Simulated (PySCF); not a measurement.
## AlAs under changes of volume

One of the cells (22.675 Å³/atom); the others are scaled copies at fixed shape and fractional positions:

```
As Al
1.0
     0.00000    2.83040    2.83040
     2.83040    0.00000    2.83040
     2.83040    2.83040    0.00000
As Al
1 1
Cartesian
  4.2456 4.2456 4.2456
  0.0000 0.0000 0.0000
```

* Program: PySCF 2.14.0
* Functional: PBEsol
* Potentials or basis: DZVP-MOLOPT-SR/GTH-PBE (potentials made for PBE)
* k mesh: 6 × 6 × 6
* Occupations: fermi-dirac, width 0.05 eV
* Spin: no spin polarisation

```tsv
volume (Å³/atom)	energy over the lowest point (meV/atom)	gap on the mesh (eV)
21.314	52.72	1.31
21.768	32.14	1.36
22.221	17.08	1.40
22.675	7.01	1.45
23.128	1.46	1.48
23.582	0.00	1.52
24.035	?	?
```

**Question.** What does the run at 24.035 Å³/atom give?

**Answer.** Energy over the lowest point 2.24 meV/atom; gap on the mesh 1.56 eV.

Worked out: A Birch-Murnaghan fit of order 3 (a polynomial in V^(-2/3)) to the other rows has its minimum at 23.53 Å³/atom with B0 = V·E''(V) = 69 GPa and B' = 4.0. It gives 2.26 meV/atom at 24.035 Å³/atom, against the run's 2.24. A straight line through the other rows of the gap, of slope 2.06 eV per unit of ln V, extrapolates to 1.56 eV, against the run's 1.56.

Energies are extrapolated to zero smearing.

Caveats: the potentials were made for another functional, which shifts forces and pressure; the basis of atomic orbitals isn't converged, which shifts pressures, moduli and gaps.

A mesh can miss the band edges. Spin-orbit coupling on As is left out.

Time and hardware: 7 timed runs behind this (inputs of 2 atoms) needed 48 to 63 s of wall time each (median 50 s), on 4 threads of Intel Xeon at 2.5 GHz (Skylake/Cascade Lake). The hosts were shared with other jobs, which can slow a run.
